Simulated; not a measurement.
# AlGa₃N₄: from supercell energies to defect levels (Fe on the Al site)

All numbers below come from an electronic-structure code, DFT PBE, scalar-relativistic, plane waves, PAW. Run with 420 eV cutoff, 2×2×2 k-mesh, shifted by half a step, Gaussian smearing of 0.01 eV, collinear spin.

Host crystal, relaxed:

```
Al Ga N
1.0
     5.19359    0.00000   -0.00013
     0.00000    3.19542    0.00000
    -0.00389    0.00000    5.53216
Al Ga N
1 3 4
Direct
  0.00052 0.50000 0.66731
  0.49913 0.50000 0.33519
  0.49919 0.00000 0.83130
  0.99981 0.00000 0.16623
  0.11931 0.50000 0.34120
  0.11699 0.00000 0.82531
  0.62019 0.00000 0.16616
  0.63246 0.50000 0.66731
```

The Fe on the Al site was set at (0.001, 0.500, 0.667) of the host cell, in a supercell of 32 sites (367 Å³), relaxed at fixed cell in each charge q. The host's Kohn–Sham gap is 2.21 eV and its static dielectric constant 10.3 (mean). For each charge: the supercell's free energy over the neutral one with q electrons exchanged at the valence band top, F(q) − F(0) + qE_v; the image-charge term; and the term that aligns the potential far from the defect with the host's.

```
 q F(q) − F(0) + qE_v (eV) image charge (eV) alignment (eV)
+1                   -0.718              0.283           0.175
 0                    0.000              0.000           0.000
-1                    2.279              0.283          -0.286
```

**Question.** Add the terms and find the levels between neighbouring charges, ε(q/q′) = [A(q′) − A(q)]/(q − q′), with and without the two corrections.

**Answer.** A(q): -0.260 eV for +1, 0.000 eV for 0, 2.276 eV for -1.
```csv
level,corrected (eV over E_v),uncorrected (eV)
(+1/0),0.26,0.72
(0/-1),2.28,2.28
```

As a check, a point charge in a simple cubic cell of this volume has q²αe²/(2εL) = 0.278 q² eV (e² = 14.40 eV Å, α = 2.837, L = 7.16 Å); the shape of the real cell and the anisotropy of ε can change it somewhat. The term grows as q², so it pushes donor levels down and acceptor levels up. The program doubts the alignment for q = +1, -1, so levels beside it are uncertain by about that term.

**Question.** Which of these charges is lowest with the Fermi level at the valence band top, at mid-gap and at the conduction band bottom?

**Answer.** The line A(q) + qE_F that lies lowest gives the charge: +1 at E_F = 0.00 eV, 0 at E_F = 1.11 eV, 0 at E_F = 2.21 eV. (0/-1) falls outside this Kohn–Sham gap, so the change of charge isn't reached within it; the real gap is usually wider and may hold a localised level, while a level that comes from a carrier in the host's bands only marks the band edge and moves with it. In charge -1 the extra carrier may sit in the host's bands, sampled away from their edge; a term of -0.06 eV would put the level beside it at that edge (it also undoes corrections that don't apply to a spread carrier) and isn't included above. Charges beyond those computed could lie lower near the band edges.

**Question.** The neutral defect forms at 3.80 eV with atoms taken from and returned to the elements. What are the formation energies at those three Fermi levels, and what share of sites would hold the defect at 1200 K with E_F at mid-gap, if the host still stood at that temperature?

**Answer.** E_f = E_f(0) + A(q) + qE_F = 3.54, 3.80, 3.80 eV. In the dilute limit the share is exp(−E_f/k_BT) = exp(−3.795/0.1034) = 1.1×10⁻¹⁶, leaving out degeneracy and vibrational entropy. Both elements stand at their elemental potentials, a limit that the host or competing compounds often put out of reach. The small cell and the narrow Kohn–Sham gap leave errors of tenths of an eV or more, which change the share by orders of magnitude.

Cost: 8 of the runs behind this needed 1.9 s to 1.9 min of wall time each (median 23 s), on 1 to 4 threads of AMD EPYC 7B13 (Zen 3) or virtual AMD Turin (Zen 5), where recorded. For example: PBE single point, 6.3 s on 4 threads; PBE relaxation (3 runs), 59 s to 1.9 min each on 4 threads. Launch command of the longest: `dft run input.yaml --threads 4 --pin off --max-ram 10240MiB --backend cpu --events-out ev --progress --plain --runs-dir out`. This isn't a like-for-like benchmark. Some machines were shared, and the program was a development build.
